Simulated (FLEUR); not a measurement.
## CrB2 under changes of volume

One of the cells (7.817 Å³/atom); the others are scaled copies at fixed shape and fractional positions:

```
Cr B
1.0
     2.97000    0.00000    0.00000
    -1.48500    2.57210    0.00000
     0.00000    0.00000    3.07000
Cr B
1 2
Direct
  0.00000 0.00000 0.00000
  0.66667 0.33333 0.50000
  0.33333 0.66667 0.50000
```

* Program: FLEUR MaX-R8.1 (later development tree)
* Functional: PBEsol
* Potentials or basis: all-electron
* Basis: FLAPW
* Kmax: 4.93 1/bohr
* k mesh: 10 × 10 × 9
* Occupations: fermi-dirac, width 0.05 eV
* Spin: collinear spin, ferromagnetic start
* Starting moments: [3.001, 0.0, 0.0] μB

| volume (Å³/atom) | energy over the lowest point (meV/atom) | moment (μB per cell) |
| --- | --- | --- |
| 7.348 | 1.70 | 0.84 |
| 7.505 | 0.00 | 0.93 |
| 7.661 | ? | ? |
| 7.817 | 12.69 | 1.16 |
| 7.974 | 25.81 | 1.25 |
| 8.130 | 42.98 | 1.34 |
| 8.286 | 63.89 | 1.45 |

Problem. What does the run at 7.661 Å³/atom give?

Solution. Energy over the lowest point 3.93 meV/atom; moment 1.04 μB per cell.

Worked out: A Birch-Murnaghan fit of order 3 (a polynomial in V^(-2/3)) to the other rows has its minimum at 7.47 Å³/atom with B0 = V·E''(V) = 271 GPa and B' = 3.7 at fixed shape and positions, which overstates the stiffness. It gives 3.88 meV/atom at 7.661 Å³/atom, against the run's 3.93. A parabola through the other rows of the moment, of slope 0.664 μB per Å³/atom there, gives 1.05 μB, against the run's 1.04.

Energies are extrapolated to zero smearing.

Caveats: a cell with one magnetic atom can't hold antiferromagnetic order, which such compounds often take.

Time and hardware: 7 timed runs behind this (PBEsol equation of state; inputs of 3 atoms) took 2.1 to 2.5 min of wall time each (median 2.3 min), on one thread of Intel Xeon 6975P-C (Granite Rapids). Launch command: `inpgen -f crystal.txt -profile fastHighL; fleur_MPI`. The hosts were shared with other jobs.
